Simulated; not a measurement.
## MgF2: competing structures

Computed with DFT PBE+D3(BJ), scalar-relativistic, plane waves, PAW. All cells share a 420 eV cutoff and Γ-centred k meshes spaced at most about 0.3 Å⁻¹ (2π included). No spin polarisation.

Energies over the elements count from the elements' standard structures at the same level (F₂ as a molecule), with no fitted energy shifts.

Temperature and zero-point effects are left out. The comparison covers the computed candidates alone. Kohn–Sham gaps at this level usually fall short of measured ones.

Invented guesses and database cells were relaxed alike, and ends that match in structure were merged. ΔE counts from the first row. Coordination counts F atoms around Mg (those within 1.25 times the shortest such distance or 1.15 times the sum of covalent radii). The ends were matched against large subsets of the Crystallography Open Database and the Materials Project, so a missing match doesn't prove that a structure is unreported.

| # | reached from | type and space group | atoms | Å³/atom | coordination | ΔE (meV/atom) | gap on mesh (eV) | in databases | checks |
| --- | --- | --- | --- | --- | --- | --- | --- | --- | --- |
| 1 | a Materials Project cell | rutile, P4_2/mnm (No. 136) | 6 | 11.1 | Mg 6 | 0 | 6.98 | Materials Project, matches COD | - |
| 2 | a cell as deposited in COD | Pa-3 (No. 205) | 12 | 10.3 | Mg 6 | 54 | 6.89 | COD | - |
| 3 | a relaxed cell, shaken at random and relaxed again | C2/m (No. 12) | 6 | 11.9 | Mg 6 | 121 | 6.76 | no match | no imaginary mode at Γ (other wave vectors untested) |
| 4 | sheets of the TlO2 type stacked in turn | P6_3/mmc (No. 194) | 6 | 13.5 | Mg 6 | 139 | 6.84 | no match | - |

The lowest: Space group P4_2/mnm (No. 136), tetragonal, a = 4.658 Å, c = 3.076 Å. Mg has 6 F at 2.00–2.01 Å; F is surrounded by 3 Mg at 2.00–2.01 Å. Its energy over the elements is −3.565 eV/atom. It is a structure that the Crystallography Open Database (COD) lists.

```
Mg F
1.0
     4.65850    0.00000    0.00000
     0.00000    4.65850    0.00000
     0.00000    0.00000    3.07605
Mg F
2 4
Direct
  0.50000 0.50000 0.50000
  0.00000 0.00000 0.00000
  0.69688 0.69688 0.00000
  0.80312 0.19688 0.50000
  0.30312 0.30312 0.00000
  0.19688 0.80312 0.50000
```

The second: Space group Pa-3 (No. 205), cubic, a = 4.977 Å. Mg is surrounded by 6 F at 2.03 Å; F is surrounded by 3 Mg at 2.03 Å. Counting F atoms around Mg, the first and the second both have Mg 6. Shaken at random and relaxed again, row 4 falls into row 3, 18 meV/atom lower, so it is a saddle point or a shallow minimum. Cells without such a test can be saddle points. Some structure types and database cells were kept out of the candidates from the start, so a known form may be missing.
